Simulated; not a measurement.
**CrCuO2**

Method: r²SCAN, scalar-relativistic; collinear spin; PAW, 500 eV, 10×10×10 k-mesh, Gaussian smearing of 0.05 eV; PAW files: the program's generated set soft_2.

```
Cr Cu O
1.0
     1.49083    0.86073    5.67069
    -1.49083    0.86073    5.67069
     0.00000   -1.72147    5.67069
Cr Cu O
1 1 2
Cartesian
  0.0000 0.0000 8.5060
  0.0000 0.0000 0.0000
  0.0000 0.0000 1.8367
  0.0000 0.0000 15.1754
```

The chain of runs began from a cell as deposited in COD, expanded in volume.

Magnetic state: ferromagnetic, site spin moments Cr 2.45 μB.

The cell is relaxed to zero pressure at this level.

The cell has space group R-3m (read at 0.01 Å). In it the stress is 0.00, 0.00, -0.14, 0.00, 0.00, 0.00 GPa, so the shape isn't fully relaxed, and the largest force component 0.007 eV/Å. Each change below starts from this cell, without further relaxation. Stress is in GPa, positive in compression, in the order xx, yy, zz, yz, xz, xy; energies are counted from the cell above.

Task: What happens when atom 2 (Cu) is moved by 0.05 Å along x?

Result: The energy changes by 3.8 meV per cell, and the force on it along the shift is -0.154 eV/Å (−F/u = 3.08 eV/Å²). Stress: -0.04, -0.01, -0.17, 0.00, 0.00, 0.00.
```tsv
atom	Fx (eV/Å)	Fy	Fz
Cr1	-0.019	0.000	0.000
Cu2	-0.154	0.000	0.000
O3	0.086	0.000	0.004
O4	0.086	0.000	-0.004
```

Task: What stress follows from an engineering strain of -2 % in xx, atoms carried along?

Result: 6.38, 1.85, 2.24, -0.86, 0.00, 0.00 GPa; the energy changes by 17.0 meV per cell. Spin moments: Cr 2.42 μB.
```tsv
atom	Fx (eV/Å)	Fy	Fz
Cr1	0.000	0.000	0.000
Cu2	0.000	0.000	0.000
O3	0.000	0.116	-0.180
O4	0.000	-0.116	0.180
```
The change of the stress over the strain gives a clamped-atom stiffness of about 319 GPa for this component, a secant value that lies under the elastic constant in tension and over it in compression, by several per cent for each per cent of strain.
In a harmonic crystal the energy would rise by V(½Cε² − σ₀ε), with σ₀ the stress of the unstrained cell, = 17.4 meV, which matches.

Task: All atoms and the cell are disturbed at random:
```
CELL_PARAMETERS angstrom
1.46976 0.88056 5.67823
-1.51432 0.87049 5.69147
-0.03100 -1.69393 5.67618
ATOMIC_POSITIONS crystal
Cr 0.49660 0.52156 0.48473
Cu 0.98685 0.98922 0.01811
O 0.11725 0.11272 0.10656
O 0.89930 0.87650 0.89060
```
Give the energy change, the stress and the forces.

Result: 191.7 meV per cell; stress 5.00, 6.64, -1.68, 0.14, 0.36, -0.59 GPa. Spin moments: Cr 2.36 μB.
```tsv
atom	Fx (eV/Å)	Fy	Fz
Cr1	1.133	-0.736	-0.395
Cu2	0.091	0.176	0.780
O3	-0.608	0.193	-2.009
O4	-0.617	0.367	1.624
```

The run wasn't fully tested for a lower electronic state. Site moments are of spin, integrated over atomic spheres.

Timing: 4 timed runs behind this (inputs of 4 atoms) took 32 to 97 s of wall time each, on 4 threads of Arm Neoverse V2. Launch command: `dft run input.yaml --threads 4 --pin off --max-ram 7168MiB --backend cpu --events-out ev --progress --plain --runs-dir out`. The hosts were shared with other jobs. The program was a development build.
